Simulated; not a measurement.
Y2GeRh3 under changes of volume

One of the cells (17.687 Å³/atom); the others are scaled copies at fixed shape and fractional positions:

```
Rh Y Ge
1.0
     2.78859    1.60999    3.93949
    -2.78859    1.60999    3.93949
     0.00000   -3.21998    3.93949
Rh Y Ge
3 2 1
Direct
  0.50000 0.00000 0.00000
  0.00000 0.50000 0.00000
  0.00000 0.00000 0.50000
  0.37066 0.37066 0.37066
  0.62934 0.62934 0.62934
  0.00000 0.00000 0.00000
```

The cell comes from a database or a generator and needn't be the stable form of this composition.

* Program: an electronic-structure code
* Functional: PBE
* Potentials or basis: built-in PAW
* Cutoff: 420 eV (not typed: the program's choice for these potentials)
* k mesh: 6 × 6 × 6
* Occupations: fermi-dirac, width 0.05 eV
* Spin: no spin polarisation

```tsv
volume (Å³/atom)	energy over the lowest point (meV/atom)	pressure (GPa)	largest force (eV/Å)
16.626	?	?	?
16.979	27.20	9.2	0.200
17.333	10.95	5.6	0.127
17.687	2.14	2.5	0.059
18.040	0.00	-0.4	0.004
18.394	3.83	-3.0	0.063
18.748	13.00	-5.2	0.118
```

Task: What does the run at 16.626 Å³/atom give?

Result: Energy over the lowest point 51.78 meV/atom; pressure 13.2 GPa; largest force 0.277 eV/Å.

Worked out: A Birch-Murnaghan fit of order 3 (a polynomial in V^(-2/3)) to the other rows has its minimum at 17.98 Å³/atom with B0 = V·E''(V) = 140 GPa and B' = 4.6 at fixed shape and positions, which overstates the stiffness. It gives 51.70 meV/atom at 16.626 Å³/atom, against the run's 51.78, and -dE/dV = 13.1 GPa, against 13.2.

Energies are extrapolated to zero smearing.

Cost: 7 timed runs behind this (PBE single point; inputs of 6 atoms) took 4.8 to 7.1 s of wall time each (median 5.7 s), on 2 threads of Arm Neoverse V1. Launch command: `dft run input.yaml --threads 2 --pin off --max-ram 5120MiB --backend cpu --events-out ev --progress --plain --runs-dir out`. The hosts were shared, and the program was a development build.
